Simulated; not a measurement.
Superlattices of relaxed bulk MgO (P6_3mc, not its usual structure, 12.18 Å³/atom, gap on the mesh 3.41 eV) and ZnO in the same structure; m/n counts planes of the exchanged element, first for MgO. Cell and atoms are relaxed, and the formation energy counts from both relaxed end members.

Level of theory: DFT PBE, scalar-relativistic, plane waves, PAW.

Cutoff 420 eV, Gaussian smearing of 0.02 eV, energies at zero smearing, symmetry of each start kept, no spin polarisation.

```tsv
start	atoms	k mesh	formation energy (meV/atom)	volume (Å³/atom)	gap on the mesh (eV)
2/4 along [001]	12	12×12×2	-1.2	12.28	1.19
3/3 along [001]	12	12×12×2	-1.1	12.27	1.42
1/2 along [001]	12	12×12×2	-3.2	12.28	1.35
1/5 along [001]	12	12×12×2	-1.5	12.31	0.99
```

Time and hardware: 9 timed runs behind this took 5.3 s to 3.5 min of wall time each (median 40 s), on 1 to 4 threads of Arm Neoverse V1 or Intel Xeon Platinum 8259CL (Skylake/Cascade Lake), where recorded. Some shared hosts; development build.
